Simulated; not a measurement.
Ca5Pb3: field gradients at two levels of theory

Cell: a computed structure from the Materials Project (it need not be an observed phase), taken as it stands.

```cif
data_Ca5Pb3
_symmetry_space_group_name_H-M 'P6_3/mcm'
_symmetry_Int_Tables_number 193
_cell_length_a 9.4251
_cell_length_b 9.4251
_cell_length_c 6.9277
_cell_angle_alpha 90.000
_cell_angle_beta 90.000
_cell_angle_gamma 120.000
loop_
_atom_site_label
_atom_site_type_symbol
_atom_site_symmetry_multiplicity
_atom_site_Wyckoff_symbol
_atom_site_fract_x
_atom_site_fract_y
_atom_site_fract_z
Ca1 Ca 4 d 0.3333 0.6667 0.0000
Ca5 Ca 6 g 0.7278 0.0000 0.7500
Pb Pb 6 g 0.3846 0.0000 0.7500
```

One atom of each set is listed.

First run. Level of theory: DFT, PBE, plane waves and PAW, scalar-relativistic, 420 eV cutoff, Γ-centred 4×4×5 k-points, Fermi–Dirac smearing 0.05 eV.

```json
{"site": "Ca1", "V_zz (10²¹ V/m²)": "0.15", "η": "0.00"}
{"site": "Ca5", "V_zz (10²¹ V/m²)": "-2.26", "η": "0.04"}
{"site": "Pb", "V_zz (10²¹ V/m²)": "41.8", "η": "0.63"}
```

Second run. The same atoms and settings, except that the functional is r2SCAN and the cutoff is 500 eV.

(1) What does the second run give?

Results:

(1) 

| site | V_zz | η | change of V_zz |
| --- | --- | --- | --- |
| Ca1 | 0.24 | 0.00 | +0.09 |
| Ca5 | -2.41 | 0.04 | -0.15 |
| Pb | 45.0 | 0.63 | +3.21 |

The largest change of V_zz is on Pb, from 41.8 to 45.0. In per cent, |V_zz| changes by +7 on Ca, +8 on Pb (all sites that start above 2).

The run finds no gap above 0.1 eV (a metal, or nearly one), so the gradients can move by 10 % or more with the k-mesh. Spin–orbit coupling is left out, which by the program's warning shifts gradients at and beside heavy atoms such as Pb by some per cent, and by up to a factor of two.

Of two timed runs behind this (inputs of 16 atoms), the shorter took 68 s of wall time and the longer 2.4 min, on one thread of Arm Neoverse V1. Launch command: `dft run input.yaml --threads 1 --pin off --max-ram 2560MiB --backend cpu --events-out ev --progress --plain --runs-dir out`. The hosts were shared, so the times are rough. The program was a development build.
